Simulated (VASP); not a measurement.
# ErH (Fm-3m) in VASP: reference runs

How does ErH come out in PBE? The cell is run as given.

Program: VASP 6.6.1. These are calculated values, not measurements. Logs are shortened: lines on timing, memory, paths and dates and some standing lists are left out, and cuts for length are marked.

**1. The structure**

Symmetry: Fm-3m, No. 225, cubic system. The conventional cell has a = 4.872 Å, b = 4.872 Å, c = 4.872 Å, α = 90.00°, β = 90.00°, γ = 90.00°. Er (site symmetry m-3m) has 6 H at 2.44 Å as nearest neighbours. H (site symmetry m-3m) has 6 Er at 2.44 Å as nearest neighbours.

The cell comes from a database or a generator and needn't be the stable form of this composition.

**2. Single point, PBE, collinear spin, ferromagnetic start**

INCAR

```
ALGO = Normal ; EDIFF = 1E-7
ENCUT = 520 ; GGA = PE
ISIF = 2 ; ISMEAR = -1
ISPIN = 2 ; LASPH = True
LCHARG = True ; LELF = True
LMAXMIX = 6 ; LORBIT = 11
LREAL = False ; LVHAR = True
LWAVE = False ; MAGMOM = 3 0
NBANDS = 22 ; NELM = 120
PREC = Accurate ; SIGMA = 0.05
```

KPOINTS

```
k-points
0
Gamma
  9 9 9
```

POSCAR

```
ErH
1.0
    0.0000000000      2.4358500000      2.4358500000
    2.4358500000      0.0000000000      2.4358500000
    2.4358500000      2.4358500000      0.0000000000
Er H
1 1
Direct
    0.0000000000      0.0000000000      0.0000000000
    0.5000000000      0.5000000000      0.5000000000
```

Potentials or basis: VASP PAW PBE potentials, release 64 (Er, H).

Launch:

```bash
cat potpaw_PBE.64/Er/POTCAR potpaw_PBE.64/H/POTCAR > POTCAR
mpirun -np 1 vasp_std > vasp.out
```

OUTCAR:

```text
EDIFF = 1E-7
   ENCUT = 520
   GGA = PE
   ISIF = 2
   ISMEAR = -1
   ISPIN = 2
   LASPH = True
   LORBIT = 11
   LREAL = False
   NELM = 120
   PREC = Accurate

 ion  position               nearest neighbor table
   1  0.000  0.000  0.000-
   2  0.500  0.500  0.500-

  LATTYP: Found a face centered cubic cell.
 ALAT       =     4.8717000000

  Lattice vectors:

 A1 = (   0.0000000000,   2.4358500000,   2.4358500000)
 A2 = (   2.4358500000,   0.0000000000,   2.4358500000)
 A3 = (   2.4358500000,   2.4358500000,   0.0000000000)

Analysis of symmetry for initial positions (statically):
=====================================================================
 Subroutine PRICEL returns:
 Original cell was already a primitive cell.

 Routine SETGRP: Setting up the symmetry group for a
 face centered cubic supercell.

 Subroutine GETGRP returns: Found 48 space group operations
 (whereof 48 operations were pure point group operations)
 out of a pool of 48 trial point group operations.

The static configuration has the point symmetry O_h .

Analysis of symmetry for dynamics (positions and initial velocities):
=====================================================================
 Subroutine PRICEL returns:
 Original cell was already a primitive cell.

 Routine SETGRP: Setting up the symmetry group for a
 face centered cubic supercell.

 Subroutine GETGRP returns: Found 48 space group operations
 (whereof 48 operations were pure point group operations)
 out of a pool of 48 trial point group operations.

The dynamic configuration has the point symmetry O_h .

Analysis of structural, dynamic, and magnetic symmetry:
=====================================================================
 Subroutine PRICEL returns:
 Original cell was already a primitive cell.

 Routine SETGRP: Setting up the symmetry group for a
 face centered cubic supercell.

 Subroutine GETGRP returns: Found 48 space group operations
 (whereof 48 operations were pure point group operations)
 out of a pool of 48 trial point group operations.

The overall configuration has the point symmetry O_h .

 Subroutine INISYM returns: Found 48 space group operations
 (whereof 48 operations are pure point group operations),
 and found     1 'primitive' translations

----------------------------------------------------------------------------------------

                                     Primitive cell

  volume of cell :      28.9056

  direct lattice vectors                    reciprocal lattice vectors
     0.000000000  2.435850000  2.435850000    -0.205267155  0.205267155  0.205267155
     2.435850000  0.000000000  2.435850000     0.205267155 -0.205267155  0.205267155
     2.435850000  2.435850000  0.000000000     0.205267155  0.205267155 -0.205267155

  length of vectors
     3.444812106  3.444812106  3.444812106     0.355533142  0.355533142  0.355533142

  position of ions in fractional coordinates (direct lattice)
     0.000000000  0.000000000  0.000000000
     0.500000000  0.500000000  0.500000000

  ion indices of the primitive-cell ions
   primitive index   ion index
                 1           1
                 2           2

----------------------------------------------------------------------------------------

 KPOINTS: k-points

Automatic generation of k-mesh.
 Grid dimensions read from file:
 generate k-points for:    9    9    9

 Generating k-lattice:

  Cartesian coordinates                     Fractional coordinates (reciprocal lattice)
    -0.022807462  0.022807462  0.022807462     0.111111111  0.000000000  0.000000000
     0.022807462 -0.022807462  0.022807462     0.000000000  0.111111111  0.000000000
     0.022807462  0.022807462 -0.022807462     0.000000000  0.000000000  0.111111111

  Length of vectors
     0.039503682  0.039503682  0.039503682

  Shift w.r.t. Gamma in fractional coordinates (k-lattice)
     0.000000000  0.000000000  0.000000000

 Subroutine IBZKPT returns following result:
 ===========================================

 Found     35 irreducible k-points:

 Following reciprocal coordinates:
            Coordinates               Weight
  0.000000  0.000000  0.000000      1.000000
  0.111111  0.000000  0.000000      8.000000
  0.222222  0.000000  0.000000      8.000000
  0.333333  0.000000  0.000000      8.000000
  0.444444  0.000000  0.000000      8.000000
  0.111111  0.111111  0.000000      6.000000
[... 16 lines left out ...]
 -0.333333  0.333333  0.000000     12.000000
  0.444444  0.444444  0.000000      6.000000
 [... further k-points ...]
   k-points           NKPTS =     35   k-points in BZ     NKDIM =     35   number of bands    NBANDS=     22
   number of dos      NEDOS =    301   number of ions     NIONS =      2
   total plane-waves  NPLWV =  21952
   dimension x,y,z NGX =    28 NGY =   28 NGZ =   28
   dimension x,y,z NGXF=    56 NGYF=   56 NGZF=   56
   ions per type =               1   1
   NGX,Y,Z   is equivalent  to a cutoff of  13.51, 13.51, 13.51 a.u.
   NGXF,Y,Z  is equivalent  to a cutoff of  27.03, 27.03, 27.03 a.u.
 SYSTEM =  unknown system
   PREC   = accura    normal or accurate (medium, high low for compatibility)
   ISTART =      0    job   : 0-new  1-cont  2-samecut
   ICHARG =      2    charge: 1-file 2-atom 10-const
   ISPIN  =      2    spin polarized calculation?
   LNONCOLLINEAR =      F non collinear calculations
   LSORBIT =      F    spin-orbit coupling
   LASPH  =      T    aspherical Exc in radial PAW
   ENCUT  =  520.0 eV  38.22 Ry    6.18 a.u.   6.41  6.41  6.41*2*pi/ulx,y,z
   NELM   =    120;   NELMIN=  2; NELMDL= -5     # of ELM steps
   EDIFF  = 0.1E-06   stopping-criterion for ELM
   LREAL  =      F    real-space projection
   EDIFFG = 0.1E-05   stopping-criterion for IOM
   NSW    =      0    number of steps for IOM
   IBRION =     -1    ionic relax: 0-MD 1-quasi-New 2-CG
   NFREE  =      0    steps in history (QN), initial steepest desc. (CG)
   ISIF   =      2    stress and relaxation
   ISYM   =      2    0-nonsym 1-usesym 2-fastsym
   POTIM  = 0.5000    time-step for ionic-motion
   TEBEG  =    0.0;   TEEND  =   0.0 temperature during run
   PSTRESS=    0.0 pullay stress
   NELECT =      23.0000    total number of electrons
   NUPDOWN=      -1.0000    fix difference up-down
   EMIN   =  10.00;   EMAX   =-10.00  energy-range for DOS
   EFERMI =   0.00;   METHOD = LEGACY
   ISMEAR =    -1;   SIGMA  =   0.05  broadening in eV -4-tet -1-fermi 0-gaus
   EFERMI_NEDOS =   21; number of points for ismear=-14 and -15
   IALGO  =     38    algorithm
   IMIX   =      4    mixing-type and parameters
     AMIX     =   0.40;   BMIX     =  1.00
     AMIX_MAG =   1.60;   BMIX_MAG =  1.00
  volume/ion in A,a.u.               =      14.45        97.53
  Fermi-wavevector in a.u.,A,eV,Ry     =   1.517016  2.866745 31.311609  2.301338
  Thomas-Fermi vector in A             =   2.626328
   LORBIT       =     11    0 simple, 1 ext, 2 COOP (PROOUT), +10 PAW based schemes
   GGA     = PE    functional components
   LHFCALC =     F    Hartree Fock is set to
   AEXX    =    0.0000 exact exchange contribution
   IVDW    =     0    specifies the selected vdW correction
   LEPSILON=     F    determine dielectric tensor
   LRPA    =     F    only Hartree local field effects (RPA)
 spin polarized calculation
  energy-cutoff  :      520.00
  volume of cell :       28.91
 maximum number of plane-waves:       793
 NGX is ok and might be reduce to    28
   NGX = 13   NGY = 13   NGZ = 13

 number of electron      23.0000004 magnetization       2.4425526

 Free energy of the ion-electron system (eV)
  ---------------------------------------------------
  ext. energy  EPLUGINS =         0.00000000
  ---------------------------------------------------
  free energy    TOTEN  =        -9.13284067 eV

  energy without entropy =       -9.05626494  energy(sigma->0) =       -9.09455280

 E-fermi :   3.1864     XC(G=0): -10.9705

 val. band max:        3.1791694828   @ k =   0.3333   0.2222   0.0000
 cond. band min:       3.1927846884   @ k =   0.3333   0.0000   0.0000
 fundamental gap:      0.0136152056
 Fermi energy:         3.1863509298

 spin component 1

 k-point     1 :       0.0000    0.0000    0.0000
  band No.  band energies     occupation
      1     -46.0984      1.00000
      2     -19.8148      1.00000
      3     -19.8148      1.00000
      4     -19.8148      1.00000
      5      -4.6844      1.00000
      6       0.3095      1.00000
[... 14 lines left out ...]
     21      15.3618      0.00000
     22      15.3618      0.00000
[... 552 lines left out ...]
  band No.  band energies     occupation
      1     -46.0189      1.00000
      2     -20.5419      1.00000
      3     -20.0908      1.00000
      4     -20.0908      1.00000
      5      -2.6360      1.00000
      6       0.4827      1.00000
[... 14 lines left out ...]
     21      14.0899      0.00000
     22      23.1759      0.00000

 [... further k-points ...]

 spin component 2

 k-point     1 :       0.0000    0.0000    0.0000
  band No.  band energies     occupation
      1     -45.0216      1.00000
      2     -19.0428      1.00000
      3     -19.0428      1.00000
      4     -19.0428      1.00000
      5      -4.6450      1.00000
      6       2.6188      0.99999
[... 14 lines left out ...]
     21      15.5049      0.00000
     22      15.5049      0.00000
[... 552 lines left out ...]
  band No.  band energies     occupation
      1     -44.9342      1.00000
      2     -19.8317      1.00000
      3     -19.3413      1.00000
      4     -19.3413      1.00000
      5      -2.6033      1.00000
      6       2.4567      1.00000
[... 14 lines left out ...]
     21      14.4026      0.00000
     22      23.3980      0.00000

 [... further k-points ...]

------------------------ aborting loop because EDIFF is reached ----------------------------------------

  FORCE on cell =-STRESS in cart. coord.  units (eV):
  Direction    XX          YY          ZZ          XY          YZ          ZX
  --------------------------------------------------------------------------------------
  -------------------------------------------------------------------------------------
  Total        0.3410750      0.3410750      0.3410750      0.0000000      0.0000000     -0.0000000
  in kB       18.9050931     18.9050931     18.9050931      0.0000000      0.0000000     -0.0000000
  external PRESSURE =      18.9050931 kB  Pullay stress =       0.0000000 kB

 VOLUME and BASIS-vectors are now :
 -----------------------------------------------------------------------------
  energy-cutoff  :      520.00
  volume of cell :       28.91
      direct lattice vectors                 reciprocal lattice vectors
     0.000000000  2.435850000  2.435850000    -0.205267155  0.205267155  0.205267155
     2.435850000  0.000000000  2.435850000     0.205267155 -0.205267155  0.205267155
     2.435850000  2.435850000  0.000000000     0.205267155  0.205267155 -0.205267155

 POSITION                                       TOTAL-FORCE (eV/Angst)
 -----------------------------------------------------------------------------------
      0.00000      0.00000      0.00000        -0.000000      0.000000      0.000000
      2.43585      2.43585      2.43585         0.000000     -0.000000     -0.000000
 -----------------------------------------------------------------------------------
    total drift:                               -0.000000     -0.000000     -0.000000

  FREE ENERGIE OF THE ION-ELECTRON SYSTEM (eV)
  ---------------------------------------------------
  free  energy   TOTEN  =        -9.1328406691 eV

  energy  without entropy=       -9.0562649391  energy(sigma->0) =       -9.09455280

 total charge

# of ion       s       p       d       f       tot
--------------------------------------------------
    1        2.103   5.765   0.502  11.332  19.702
    2        0.513   0.009   0.000   0.000   0.521
--------------------------------------------------
tot          2.616   5.774   0.502  11.332  20.223

 magnetization (x)

# of ion       s       p       d       f       tot
--------------------------------------------------
    1        0.002  -0.024   0.020   2.453   2.450
    2       -0.002   0.000   0.000   0.000  -0.002
--------------------------------------------------
tot         -0.000  -0.024   0.020   2.453   2.448
```

Run time: 4 min. Hardware: 1 thread of AMD EPYC 7R13 (Zen 3), shared host; peak memory 0.18 GiB.

Results:

```yaml
Free_energy: -9.1328 eV
Pressure: 1.9 GPa
Band_gap_on_the_k_mesh: none (metal or under the smearing width)
Net_moment: 2.44 μB per cell
Site_moments: Er +2.45; H -0.00 μB
Valence_electrons_inside_the_program's_atomic_spheres: Er 19.70; H 0.52
```

Caveat: the magnetic or orbital state may not be the lowest; spin-orbit coupling is left out, which moves the levels of the heavy elements; without U or exact exchange the f levels are misplaced, which can close gaps and shift moments and volumes. The state reached can hang on the start; a lower one may exist.
